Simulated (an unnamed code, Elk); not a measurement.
**Where the states of ZrPt lie**

```cif
data_structure
_symmetry_space_group_name_H-M 'Pm-3m'
_symmetry_Int_Tables_number 221
_cell_length_a 3.3601
_cell_length_b 3.3601
_cell_length_c 3.3601
_cell_angle_alpha 90.000
_cell_angle_beta 90.000
_cell_angle_gamma 90.000
_cell_volume 37.94
loop_
_atom_site_label
_atom_site_type_symbol
_atom_site_symmetry_multiplicity
_atom_site_Wyckoff_symbol
_atom_site_fract_x
_atom_site_fract_y
_atom_site_fract_z
_atom_site_occupancy
Zr1 Zr 1 b 0.50000 0.50000 0.50000 1
Pt1 Pt 1 a 0.00000 0.00000 0.00000 1
```

The runs use the primitive cell with vectors (3.360, 0.000, 0.000), (0.000, 3.360, 0.000), (0.000, 0.000, 3.360) Å, to which the k mesh refers.

Symmetry: Pm-3m, No. 221, cubic system. Conventional cell: a = 3.360 Å, b = 3.360 Å, c = 3.360 Å, α = 90.00°, β = 90.00°, γ = 90.00°. Around Zr (site symmetry m-3m) lie 8 Pt at 2.91 Å. Around Pt (site symmetry m-3m) lie 8 Zr at 2.91 Å.

The cell is the one relaxed in the Materials Project (mp-11554), not relaxed further here; entries there can be hypothetical.

No spin–orbit coupling, which matters for the heavy atoms here.

Level of theory: DFT, PBE, all-electron APW+lo, Dirac cores, scalar-relativistic bands (Elk 11.2.3 with local patches).

Settings: a Γ-centred 10×10×10 k mesh, Fermi–Dirac smearing of 0.0544 eV, R·Kmax = 8 on the mean sphere radius, lmax = 10, no spin polarisation; the unnamed code's LAPW agrees with Elk's plain run of this crystal in finding no gap (where the two part, Elk's levels and gaps are left out).

States per eV and cell, averaged over 0.4 eV, from -5.9 to 3.9 eV, with energies (bin centres) from the Fermi level; empty bins are left out. The partial columns, the largest 4 alone, are parts inside the muffin-tin spheres by angular momentum, or the part between the spheres (interstitial), summed over atoms of an element.

```json
{"E (eV)": "-5.8", "total": "1.07", "Pt d": "0.21", "Zr d": "0.08", "interstitial": "0.42", "Pt p": "0.02"}
{"E (eV)": "-5.4", "total": "1.75", "Pt d": "0.53", "Zr d": "0.15", "interstitial": "0.62", "Pt p": "0.02"}
{"E (eV)": "-5.0", "total": "2.35", "Pt d": "1.18", "Zr d": "0.20", "interstitial": "0.68", "Pt p": "0.03"}
{"E (eV)": "-4.7", "total": "3.32", "Pt d": "1.99", "Zr d": "0.26", "interstitial": "0.84", "Pt p": "0.05"}
{"E (eV)": "-4.3", "total": "4.08", "Pt d": "2.69", "Zr d": "0.31", "interstitial": "0.87", "Pt p": "0.07"}
{"E (eV)": "-3.9", "total": "4.66", "Pt d": "3.30", "Zr d": "0.35", "interstitial": "0.82", "Pt p": "0.06"}
{"E (eV)": "-3.5", "total": "4.42", "Pt d": "3.28", "Zr d": "0.26", "interstitial": "0.68", "Pt p": "0.05"}
{"E (eV)": "-3.1", "total": "3.72", "Pt d": "2.74", "Zr d": "0.18", "interstitial": "0.58", "Pt p": "0.08"}
{"E (eV)": "-2.7", "total": "2.03", "Pt d": "1.31", "Zr d": "0.12", "interstitial": "0.40", "Pt p": "0.09"}
{"E (eV)": "-2.3", "total": "1.17", "Pt d": "0.58", "Zr d": "0.11", "interstitial": "0.30", "Pt p": "0.09"}
{"E (eV)": "-2.0", "total": "0.88", "Pt d": "0.40", "Zr d": "0.10", "interstitial": "0.23", "Pt p": "0.07"}
{"E (eV)": "-1.6", "total": "0.73", "Pt d": "0.40", "Zr d": "0.08", "interstitial": "0.14", "Pt p": "0.04"}
{"E (eV)": "-1.2", "total": "0.92", "Pt d": "0.47", "Zr d": "0.13", "interstitial": "0.18", "Pt p": "0.05"}
{"E (eV)": "-0.8", "total": "1.30", "Pt d": "0.47", "Zr d": "0.28", "interstitial": "0.34", "Pt p": "0.10"}
{"E (eV)": "-0.4", "total": "1.76", "Pt d": "0.48", "Zr d": "0.50", "interstitial": "0.51", "Pt p": "0.15"}
{"E (eV)": "0.0", "total": "2.09", "Pt d": "0.49", "Zr d": "0.74", "interstitial": "0.60", "Pt p": "0.16"}
{"E (eV)": "0.4", "total": "2.57", "Pt d": "0.55", "Zr d": "1.05", "interstitial": "0.72", "Pt p": "0.16"}
{"E (eV)": "0.7", "total": "2.73", "Pt d": "0.48", "Zr d": "1.23", "interstitial": "0.75", "Pt p": "0.17"}
{"E (eV)": "1.1", "total": "2.36", "Pt d": "0.31", "Zr d": "1.21", "interstitial": "0.63", "Pt p": "0.13"}
{"E (eV)": "1.5", "total": "1.64", "Pt d": "0.17", "Zr d": "0.94", "interstitial": "0.40", "Pt p": "0.08"}
{"E (eV)": "1.9", "total": "1.33", "Pt d": "0.14", "Zr d": "0.78", "interstitial": "0.31", "Pt p": "0.06"}
{"E (eV)": "2.3", "total": "1.01", "Pt d": "0.12", "Zr d": "0.59", "interstitial": "0.22", "Pt p": "0.04"}
{"E (eV)": "2.7", "total": "1.31", "Pt d": "0.16", "Zr d": "0.78", "interstitial": "0.26", "Pt p": "0.04"}
{"E (eV)": "3.1", "total": "2.46", "Pt d": "0.31", "Zr d": "1.60", "interstitial": "0.42", "Pt p": "0.05"}
{"E (eV)": "3.4", "total": "2.27", "Pt d": "0.32", "Zr d": "1.50", "interstitial": "0.36", "Pt p": "0.03"}
{"E (eV)": "3.8", "total": "1.00", "Pt d": "0.14", "Zr d": "0.62", "interstitial": "0.18", "Pt p": "0.02"}
```

Problem. Which of the resolved shells contributes most within 0.3 eV of the Fermi level?

Solution. Zr d, with 37 % of all states there; Pt d follows with 23 %.

Problem. Where is the centre of the filled Pt d states between -15 eV and the top of the filled states?

Solution. -3.51 eV from the Fermi level.

Wall times with 2 atoms in the input: unnamed code, 38 s on one thread of Arm Neoverse V2. The times give a sense of scale. The hosts were shared, so the times are rough. The unnamed code was a development build.
